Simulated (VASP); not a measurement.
Ra:

```
Ra
1.0
    -2.57400    2.57400    2.57400
     2.57400   -2.57400    2.57400
     2.57400    2.57400   -2.57400
Ra
1
Direct
  0.00000 0.00000 0.00000
```

Base run:

```yaml
Program: VASP 6.6.1
Functional: PBEsol
Potentials_or_basis: VASP PAW PBE potentials, release 64 (Ra_sv)
Cutoff: 500 eV
k_mesh: 7 × 7 × 7
Occupations: gaussian, width 0.02 eV
Spin: no spin polarisation
```

Its results: band gap on the k mesh none (metal or under the smearing width); pressure -0.3 GPa.

The run is repeated on the same cell with these changes: functional from PBEsol to RPBE; cutoff from 500 eV to 520 eV; further incar settings from ALGO = Fast; EDIFF = 1e-06 to ALGO = Normal; EDIFF = 1e-06. What comes out?

Band gap on the k mesh none (metal or under the smearing width); pressure 1.0 GPa.

Caveats: the PAW data sets were made with another functional, which shifts forces and pressure a little; spin-orbit coupling is left out, which moves the levels of the heavy elements.

Not every run made on this cell is shown here.

Wall times: PBEsol single point, 13 s; RPBE single point, 13 s. They ran on one MPI rank of Intel Xeon Platinum 8488C (Sapphire Rapids). Launch command: `mpirun -np 1 vasp_std > vasp.out`. Each time covers all that its run computed. The hosts were shared with other jobs, which can slow a run.
